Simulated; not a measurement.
## ZnSeO₄ — field gradients at the nuclei

The cell is a Materials Project structure (computed, not necessarily an observed phase).

Space group Pnma (No. 62); a = 9.0635, b = 6.7152, c = 4.9156 Å.

```
site  Wyckoff  site symmetry       x       y       z
  Zn       4a             -1  0.0000  0.0000  0.0000
  Se       4c            .m.  0.8191  0.2500  0.4709
  O9       8d              1  0.8750  0.0435  0.3248
 O10       4c            .m.  0.8760  0.2500  0.7921
 O12       4c            .m.  0.8654  0.7500  0.9337
```

One atom of each set is listed.

All values are calculated (DFT, LDA, plane waves and PAW, scalar-relativistic, 420 eV cutoff, Γ-centred 3×3×4 k-points, Fermi–Dirac smearing 0.02 eV), not measured.

C_Q = eQV_zz/h, which is 24.18 MHz for Q = 1 b and V_zz = 10²¹ V/m²; η = (V_xx − V_yy)/V_zz.

67Zn: I = 5/2, Q = 122.0 mb; ¹⁷O: I = 5/2, Q = -25.58 mb. Quadrupole moments are those of Pyykkö's year-2017 table.

```
site  atoms                                 first shell  V_zz (10²¹ V/m²)     η  C_Q (MHz)
  Zn      4                          6 O at 1.98–2.26 Å              6.09  0.90       18.0
  Se      4                          4 O at 1.64–1.68 Å             -1.76  0.65          –
  O9      8  1 Se at 1.64 Å, 1 Zn at 1.98 Å, angle 131°             17.25  0.31      -10.7
 O10      4              1 Se at 1.66 Å, 2 Zn at 2.26 Å             17.54  0.24      -10.8
 O12      4              1 Se at 1.68 Å, 2 Zn at 2.10 Å             16.67  0.41      -10.3
```

At O10 and O12 V_zz points along its shortest bond, to Se (within 5°) in each case. At O9 V_zz points along the shorter of its two bonds, to Se (within 5°).

Se has no stable isotope with a ground-state quadrupole moment in the table, so no C_Q is given.

The run took 56 s of wall time (56 s of CPU time) and 0.76 GiB at its peak, on 1 thread of Arm Neoverse V1 (aarch64; 8 cores open to the job, memory cap 2.5 GiB, no GPU), a shared host with a load of 0.3 a core.
